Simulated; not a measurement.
A plane-wave DFT run (scalar-relativistic PAW potentials unless the input names others): input and command.

```yaml
crystal:
  lattice:
    - [0.0, 2.0124535, 2.0431]
    - [2.0431, 0.0, 2.0431]
    - [2.0431, 2.0124535, 0.0]
  atoms:
    - { symbol: Ag, position: [0.0, 0.0, 0.0] }
basis:
  ecutwfc: 420
kpoints:
  mp_grid: { grid: [20, 20, 20] }
hamiltonian:
  xc: pbe
scf:
  occupations: { method: gaussian, width: 0.15 }
  max_iter: 50
output:
  forces: true
  eigenvalues: true
  stress: true
magnetization:
  spin_polarized: true
  initial_magnetization: 1
```

```bash
dft run input.yaml --threads 1 --pin off --max-ram 2560MiB --backend cpu --events-out ev --progress --plain --runs-dir out
```

Abridged log:
```
Basis set: ecut = 420 eV, 331 PW (Γ), exchange–correlation on 40×40×40 points (8 copies of the dense FFT grid, shifted against one another)
Bands: 14, of which v1, the nominal top of the filled ones, is band 10 counted from 1 (9 counted from 0)
Symmetry: 16 space group operations
k-points: 641 of 8000
SCF iter   1: F=—  HF=-7589.106556 eV  |F-HF|=—  |Δ(HF+E_count)|=         —  Δρ=7.82e-2 (↑7.82e-2 ↓2.44e-2) dr2=1.79e0  dr2_m=1.30e-1  M=1.000 μB ∫|m|=1.000 μB  β_m=1.00  ethr=3.10e-3  ⟨swp⟩=4.1  Hψ=85886  notcnv=0
SCF iter   2: F=—  HF=-7590.438650 eV  |F-HF|=—  |Δ(HF+E_count)|=         —  Δρ=5.66e-2 (↑5.66e-2 ↓3.67e-2) dr2=1.87e-1  dr2_m=3.13e-1  M=0.069 μB ∫|m|=0.069 μB  β_m=0.30  ethr=3.10e-3  ⟨swp⟩=2.1  Hψ=33603  notcnv=0  defer=444
Mixer restart at iter 2: flushing history
SCF iter   3: F=—  HF=-7590.467586 eV  |F-HF|=—  |Δ(HF+E_count)|=   2.89e-2  Δρ=3.39e-2 (↑3.39e-2 ↓3.29e-2) dr2=2.37e-2  dr2_m=1.63e-1  M=0.047 μB ∫|m|=0.047 μB  β_m=0.30  ethr=9.84e-4  ⟨swp⟩=2.7  Hψ=28922  notcnv=0  defer=444
SCF iter   4: F=—  HF=-7590.499540 eV  |F-HF|=—  |Δ(HF+E_count)|=   3.20e-2  Δρ=2.46e-2 (↑2.30e-2 ↓2.46e-2) dr2=5.74e-3  dr2_m=8.42e-2  M=0.033 μB ∫|m|=0.033 μB  β_m=0.30  ethr=1.25e-4  ⟨swp⟩=1.0  Hψ=19892  notcnv=0  defer=418
SCF iter   5: F=—  HF=-7590.517221 eV  |F-HF|=—  |Δ(HF+E_count)|=   1.77e-2  Δρ=1.69e-2 (↑1.67e-2 ↓1.69e-2) dr2=2.78e-5  dr2_m=4.32e-2  M=0.023 μB ∫|m|=0.023 μB  β_m=0.30  ethr=3.02e-5  ⟨swp⟩=3.0  Hψ=31790  notcnv=0  defer=413
SCF iter   6: F=—  HF=-7590.526783 eV  |F-HF|=—  |Δ(HF+E_count)|=   9.56e-3  Δρ=1.20e-2 (↑1.20e-2 ↓1.20e-2) dr2=8.83e-6  dr2_m=2.22e-2  M=0.017 μB ∫|m|=0.017 μB  β_m=0.30  ethr=1.46e-7  ⟨swp⟩=2.0  Hψ=29924  notcnv=0  defer=408
SCF iter   7: F=—  HF=-7590.531751 eV  |F-HF|=—  |Δ(HF+E_count)|=   4.97e-3  Δρ=8.60e-3 (↑8.60e-3 ↓8.60e-3) dr2=2.67e-8  dr2_m=1.14e-2  M=0.012 μB ∫|m|=0.012 μB  β_m=0.30  ethr=4.65e-8  ⟨swp⟩=2.0  Hψ=29788  notcnv=0  defer=408
Mixer restart at iter 7: flushing history
spin-set hold released at iteration 7 (site moments contracting): the magnetisation degrees of freedom join the quasi-Newton model from the next iteration; the mixer history was flushed
SCF iter   8: F=—  HF=-7590.534308 eV  |F-HF|=—  |Δ(HF+E_count)|=   2.56e-3  Δρ=6.16e-3 (↑6.16e-3 ↓6.16e-3) dr2=1.68e-8  dr2_m=5.84e-3  M=0.009 μB ∫|m|=0.009 μB  β_m=0.65  ethr=1.41e-10  ⟨swp⟩=3.0  Hψ=42062  notcnv=0  defer=408
SCF iter   9: F=—  HF=-7590.537073 eV  |F-HF|=—  |Δ(HF+E_count)|=   2.76e-3  Δρ=8.83e-5 (↑8.13e-5 ↓8.83e-5) dr2=1.13e-7  dr2_m=1.08e-6  M=0.000 μB ∫|m|=0.001 μB  β_m=0.82  ethr=8.86e-11  ⟨swp⟩=4.0  Hψ=47154  notcnv=0  defer=408
SCF iter  10: F=—  HF=-7590.537077 eV  |F-HF|=—  |Δ(HF+E_count)|=   3.87e-6  Δρ=4.70e-5 (↑4.70e-5 ↓2.87e-5) dr2=2.07e-7  dr2_m=1.76e-7  M=0.000 μB ∫|m|=0.000 μB  β_m=0.91  ethr=8.86e-11  ⟨swp⟩=3.0  Hψ=34554  notcnv=0  defer=405
SCF iter  11: F=—  HF=-7590.537078 eV  |F-HF|=—  |Δ(HF+E_count)|=   8.32e-7  Δρ=4.54e-5 (↑3.03e-5 ↓4.54e-5) dr2=7.65e-7  dr2_m=1.68e-8  M=0.000 μB ∫|m|=0.000 μB  β_m=0.68  ethr=8.86e-11  ⟨swp⟩=2.6  Hψ=32829  notcnv=0  defer=405
SCF iter  12: F=—  HF=-7590.537077 eV  |F-HF|=—  |Δ(HF+E_count)|=   1.95e-7  Δρ=5.26e-6 (↑5.26e-6 ↓4.15e-6) dr2=2.58e-10  dr2_m=3.38e-9  M=0.000 μB ∫|m|=0.000 μB  β_m=0.84  ethr=8.86e-11  ⟨swp⟩=3.3  Hψ=64456  notcnv=0
SCF iter  13: F=-7590.537077 eV  HF=-7590.537077 eV  |F-HF|=4.55e-12  |Δ(HF+E_count)|=   5.79e-9  Δρ=1.55e-7 (↑1.49e-7 ↓1.55e-7) dr2=8.04e-15  dr2_m=3.54e-12  M=0.000 μB ∫|m|=0.000 μB  ethr=1.36e-12  ⟨swp⟩=3.0  Hψ=40616  notcnv=0
SCF 1 converged in 13 iterations: F = -7590.537077 eV  dr2 = 8.04e-15
WARN: the starting moments were not kept: the SCF closed with an absolute magnetisation of 8.5e-7 μB, where they sum to 1 μB in size (1 site). That is at most 0.1 of that sum. Measured as dr2_m measures the in/out step, that magnetisation stands 2.5e-13 eV from none, at or under the dr2_threshold of 1.0e-7 eV: it is no larger than a step whose dr2_m would equal this threshold. The system may hold no moment; this SCF shows only that its start led to no more than that. To try another start: raise the starting moments (crystal.atoms[].spin, magnetization.per_species, magnetization.initial_magneti ...
SCF converged after 13 iterations
Magnetization: 0.0000 μB (9.5000 up, 9.5000 down)
Absolute magnetization: 0.0000 μB (∫|ρ↑−ρ↓|, with the PAW one-centre terms)
Spin contamination: 0.0000 ħ² per cell (⟨S²⟩ above its minimum at these occupations)
Per-site moments (μB) at R_I (Å): [(3.26408405e-8, 1.18296389)]
Free energy (F): -7590.537077 eV
Harris-Foulkes:  -7590.537077 eV  (|F-HF|=4.55e-12)
Internal energy: -7590.534791 eV  (E = F + TS)
E sigma→0 (E₀):  -7590.535934 eV
Entropy (-TS):   -0.002287 eV (-2.287 meV/atom)
Fermi energy:    17.719298 eV
--- Forces (eV/Å), atoms counted from 1 ---
  atom   1  Ag     0.00000000     0.00000000     0.00000000
--- Stress (GPa, compression-positive) ---
        6.344105       0.000000       0.000000
        0.000000       6.941443       0.000000
        0.000000       0.000000       6.344105
  P = ⅓ Tr σ = 6.5432 GPa (65.432 kbar)
```

Apart from outputs and empty bands, the input differs from a reference run on usual settings in magnetization: not typed → {"spin_polarized": true, "initial_magnetization": 1}; scf.max_iter: not typed → 50. The reference, at the same geometry (not necessarily relaxed), gave pressure 6.54 GPa, largest force 0.000 eV/Å, no gap on the mesh. This run converged in 13 SCF iterations (reference: 6) with an energy at zero smearing within 0.01 meV/atom of the reference's, pressure 6.54 GPa, largest force 0.000 eV/Å, no gap on the mesh.

Time: 43 s on 1 thread of Arm Neoverse N1, with other jobs on the host, peak memory 0.48 GiB.